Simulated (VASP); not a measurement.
# SiOs (Pm-3m) in VASP: further runs, part 2 of 2

VASP 6.6.1. Earlier steps stand in the parts before.

**3. Core levels, SCAN+D3**

Contents of INCAR:

```
PREC = Accurate
ENCUT = 450
EDIFF = 1E-4
ISMEAR = -1
SIGMA = 0.02
LREAL = False
LASPH = True
NELM = 60
ALGO = Normal
ISIF = 2
LWAVE = False
LCHARG = False
METAGGA = SCAN
LMIXTAU = True
IVDW = 11
ICORELEVEL = 1
```

Contents of KPOINTS:

```
regular mesh
0
Monkhorst-Pack
  9 9 9
```

Contents of POSCAR:

```
SiOs
1.0
    2.9377890000      0.0000000000      0.0000000000
    0.0000000000      2.9377890000      0.0000000000
    0.0000000000      0.0000000000      2.9377890000
Os Si
1 1
Direct
    0.0000000000      0.0000000000      0.0000000000
    0.5000000000      0.5000000000      0.5000000000
```

Potentials or basis: VASP PAW PBE potentials, release 64 (Os, Si).

Launch:

```
$ cat potpaw_PBE.64/Os/POTCAR potpaw_PBE.64/Si/POTCAR > POTCAR
$ mpirun -np 1 vasp_std > vasp.out
```

OUTCAR:

```text
PREC = Accurate
   ENCUT = 450
   EDIFF = 1E-4
   ISMEAR = -1
   LREAL = False
   LASPH = True
   NELM = 60
   ISIF = 2
   METAGGA = SCAN
   IVDW = 11
 IVDW          = 11

 ion  position               nearest neighbor table
   1  0.000  0.000  0.000-   2 2.54   2 2.54   2 2.54   2 2.54   2 2.54   2 2.54   2 2.54   2 2.54

   2  0.500  0.500  0.500-   1 2.54   1 2.54   1 2.54   1 2.54   1 2.54   1 2.54   1 2.54   1 2.54

  LATTYP: Found a simple cubic cell.
 ALAT       =     2.9377890000

  Lattice vectors:

 A1 = (   2.9377890000,   0.0000000000,   0.0000000000)
 A2 = (   0.0000000000,   2.9377890000,   0.0000000000)
 A3 = (   0.0000000000,   0.0000000000,   2.9377890000)

Analysis of symmetry for initial positions (statically):
=====================================================================
 Subroutine PRICEL returns:
 Original cell was already a primitive cell.

 Routine SETGRP: Setting up the symmetry group for a
 simple cubic supercell.

 Subroutine GETGRP returns: Found 48 space group operations
 (whereof 48 operations were pure point group operations)
 out of a pool of 48 trial point group operations.

The static configuration has the point symmetry O_h .

[... 177 lines left out ...]
      3       5.2315      2.00000
      4      10.5072      2.00000
      5      10.5072      2.00000
      6      10.5134      2.00000
      7      13.6878      0.00000
      8      13.6879      0.00000
      9      13.6879      0.00000
     10      20.4844      0.00000
[... 261 lines left out ...]
 k-point    22 :       0.4444    0.2222    0.1111
  band No.  band energies     occupation
      1       0.7414      2.00000
      2       2.7724      2.00000
      3       5.9819      2.00000
      4       7.2342      2.00000
      5       8.4605      2.00000
      6       9.2041      2.00000
      7      13.1135      0.00000
      8      15.9798      0.00000
      9      17.5733      0.00000
     10      17.9895      0.00000

 k-point    23 :       0.3333    0.3333    0.1111

------------------------ aborting loop because EDIFF is reached ----------------------------------------

 Edisp (eV)   -0.27549

 E6    (eV) :    -0.2755

 E8    (eV) :     0.0000

  FORCE on cell =-STRESS in cart. coord.  units (eV):
  Direction    XX          YY          ZZ          XY          YZ          ZX
  --------------------------------------------------------------------------------------
  -------------------------------------------------------------------------------------
  Total      -1.28577    -1.28577    -1.28577    -0.00000    -0.00000    -0.00000
  in kB     -81.24788   -81.24788   -81.24788    -0.00000    -0.00000    -0.00000
  external pressure =      -81.25 kB  Pullay stress =        0.00 kB

 VOLUME and BASIS-vectors are now :
 -----------------------------------------------------------------------------
  energy-cutoff  :      450.00
  volume of cell :       25.35
      direct lattice vectors                 reciprocal lattice vectors
     2.937789000  0.000000000  0.000000000     0.340392043  0.000000000  0.000000000
     0.000000000  2.937789000  0.000000000     0.000000000  0.340392043  0.000000000
     0.000000000  0.000000000  2.937789000     0.000000000  0.000000000  0.340392043

 POSITION                                       TOTAL-FORCE (eV/Angst)
 -----------------------------------------------------------------------------------
      0.00000      0.00000      0.00000         0.000000      0.000000      0.000000
      1.46889      1.46889      1.46889         0.000000      0.000000      0.000000
 -----------------------------------------------------------------------------------
    total drift:                                0.000000      0.000000     -0.000000

  FREE ENERGIE OF THE ION-ELECTRON SYSTEM (eV)
  ---------------------------------------------------
  free  energy   TOTEN  =       -82.9308184908 eV

  energy  without entropy=      -82.9294060738  energy(sigma->0) =      -82.93011228
```

OSZICAR:

```text
N       E                     dE             d eps       ncg     rms          rms(c)
DAV:   1    -0.206393656478E+02   -0.20639E+02   -0.56239E+03   764   0.101E+03
DAV:   2    -0.771616755048E+02   -0.56522E+02   -0.52123E+02   746   0.251E+02
DAV:   3    -0.799752911445E+02   -0.28136E+01   -0.27109E+01   878   0.456E+01
DAV:   4    -0.800088245683E+02   -0.33533E-01   -0.33406E-01   802   0.541E+00
DAV:   5    -0.800092288653E+02   -0.40430E-03   -0.40422E-03   868   0.535E-01    0.167E+01
DAV:   6    -0.827835705573E+02   -0.27743E+01   -0.21003E+00   736   0.130E+01    0.103E+01
DAV:   7    -0.829229191746E+02   -0.13935E+00   -0.18973E+00   768   0.187E+01    0.898E+00
DAV:   8    -0.830262243743E+02   -0.10331E+00   -0.22633E+00   714   0.134E+01    0.500E+00
DAV:   9    -0.828052893971E+02    0.22093E+00   -0.18578E+00   700   0.159E+01    0.880E-01
DAV:  10    -0.827303331014E+02    0.74956E-01   -0.87466E-02   750   0.366E+00    0.134E+00
DAV:  11    -0.827119313329E+02    0.18402E-01   -0.18366E-02   880   0.162E+00    0.789E-01
DAV:  12    -0.826664173159E+02    0.45514E-01   -0.12633E-01   952   0.409E+00    0.103E+00
DAV:  13    -0.826832385548E+02   -0.16821E-01   -0.17611E-01   706   0.543E+00    0.198E+00
DAV:  14    -0.826627231751E+02    0.20515E-01   -0.12059E-01   704   0.433E+00    0.702E-01
DAV:  15    -0.826639978303E+02   -0.12747E-02   -0.12402E-02   990   0.109E+00    0.213E-01
DAV:  16    -0.826559457739E+02    0.80521E-02   -0.14828E-02   704   0.156E+00    0.547E-02
DAV:  17    -0.826553618592E+02    0.58391E-03   -0.12708E-03   774   0.455E-01    0.787E-02
DAV:  18    -0.826553333090E+02    0.28550E-04   -0.34611E-04   716   0.266E-01
   1 F= -.82930818E+02 E0= -.82930112E+02  d E =-.141242E-02
```

stdout:

```text
POSCAR found type information on POSCAR OsSi
 POSCAR found :  2 types and       2 ions
 scaLAPACK will be used
 -----------------------------------------------------------------------------
|                                                                             |
|                                                                             |
|     You enforced a specific xc type in the INCAR file but a different       |
|     I HOPE YOU KNOW WHAT YOU ARE DOING!                                     |
|                                                                             |
 -----------------------------------------------------------------------------

 LDA part: xc-table for (None), standard interpolation
 POSCAR, INCAR and KPOINTS ok, starting setup
 FFT: planning ... GRIDC
 FFT: planning ... GRID_SOFT
 FFT: planning ... GRID
 WAVECAR not read
 entering main loop
```

Run time: 22 s. Hardware: 1 thread of Intel Xeon Platinum 8488C (Sapphire Rapids), shared host; peak memory 0.14 GiB.

These settings aren't checked as converged (typed here: EDIFF = 0.0001; ENCUT = 450; shifted = yes): the numbers below hold their error.

What came out:

```
Free energy                : -82.9308 eV
Pressure                   : -8.1 GPa
Dispersion energy per atom : -0.138 eV
```

Caveat: the PAW data sets were made with another functional, which shifts forces and pressure a little; pairwise dispersion overbinds metals, which lowers pressure and volume.
